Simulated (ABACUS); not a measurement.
# TlI: equation of state with PBE

Crystal: TlI.

```
Tl I
1.0
     4.19800    0.00000    0.00000
     0.00000    4.19800    0.00000
     0.00000    0.00000    4.19800
Tl I
1 1
Cartesian
  0.0000 0.0000 0.0000
  2.0990 2.0990 2.0990
```

```yaml
Program: ABACUS 3.10.1
Task: equation of state
Functional: PBE
Potentials_or_basis: PseudoDojo NC SR 0.4.1 PBE standard
Cutoff: 1361 eV
Density_cutoff: 5442 eV
Basis: DZP LCAO (the cutoffs set its grid)
k_mesh: 6 × 6 × 6
Occupations: fermi-dirac, width 0.05 eV
Spin: no spin polarisation
Orbital_files: Tl Tl_confined-atom_8au_2s2p2d.orb, I I_confined-atom_8au_2s2p1d.orb
Radial_cutoff_of_the_potentials_pseudo_rcut: 10 bohr
SCF_threshold_on_the_density: 1e-07
Max_SCF_steps: 100
Eigensolver: genelpa
Mixing: broyden
Mixing_share: 0.7
Symmetry_key: 1
Bands: 14
```

```yaml
Equilibrium_volume: "40.19 Å³/atom (rough: see the caveat)"
Bulk_modulus: 17.9 GPa (rough)
```

Energy against volume, from the lowest point:
```tsv
volume (Å³/atom)	energy (meV/atom)
34.772	53.18
35.511	37.61
36.251	25.11
36.991	15.41
37.731	8.15
38.471	3.07
39.211	0.00
```

All runs of the series together: 22 s on 4 threads of Intel(R) Xeon(R) Platinum 8488C (Sapphire Rapids), on a shared host.

Caveat: the atomic orbitals were generated for these runs and aren't a published set; the minimum lies near or beyond the end of the volumes run; the basis of atomic orbitals isn't converged, which shifts pressures, moduli and gaps. Spin-orbit coupling is left out, which matters for the levels of I, Tl.
